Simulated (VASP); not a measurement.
Set up this calculation in VASP 6.6.1, as the native input.

| Property | Result |
| --- | --- |
| Task | relaxation of cell and atoms |
| Functional | LDA |
| Potentials or basis | VASP PAW LDA potentials, release 64 (La, Bi_d) |
| Cutoff | 600 eV |
| k mesh | 10 × 10 × 10 |
| Occupations | methfessel-paxton, width 0.1 eV |
| Spin | no spin polarisation |
| Further INCAR settings | ALGO = Normal; EDIFF = 1e-07; IBRION = 2; EDIFFG = -0.005; NSW = 90; ISIF = 3 |

The structure of LaBi lies in POSCAR:

```
LaBi                                    
1.0
    0.0000000000      3.2521456003      3.2521456003
    3.2521456003     -0.0000000000      3.2521456003
    3.2521456003      3.2521456003     -0.0000000000
  La              Bi            
     1     1
Direct
     0.0000000000000000    0.0000000000000000    0.0000000000000000
     0.5000000000000000    0.5000000000000000    0.5000000000000000
```

The input as run:

INCAR

```
SYSTEM = LaBi
PREC = Accurate ; ENCUT = 600
EDIFF = 1E-7 ; ISMEAR = 1
SIGMA = 0.1 ; LREAL = .FALSE.
LASPH = .TRUE. ; NELM = 80
ALGO = Normal ; ISIF = 3
LWAVE = .FALSE. ; LCHARG = .FALSE.
GGA = CA ; IBRION = 2
NSW = 90 ; EDIFFG = -0.005
```

KPOINTS

```
regular mesh
0
G
  10 10 10
  0 0 0
```

Potentials or basis: VASP PAW LDA potentials, release 64 (La, Bi_d).

Run with:

```sh
$ cat potpaw_LDA.64/La/POTCAR potpaw_LDA.64/Bi_d/POTCAR > POTCAR
$ mpirun -np 1 vasp_std > vasp.out
```

It gave:

```
Pressure after relaxing : 0.0 GPa
Band gap on the k mesh  : none (metal or under the smearing width)
```

Caveat: the relaxation stopped at its first step, so nothing moved; spin-orbit coupling is left out, which moves the levels of the heavy elements.

It took 39 s on 1 thread of Intel(R) Xeon(R) 6975P-C (Granite Rapids) (shared host), peak memory 0.26 GiB.
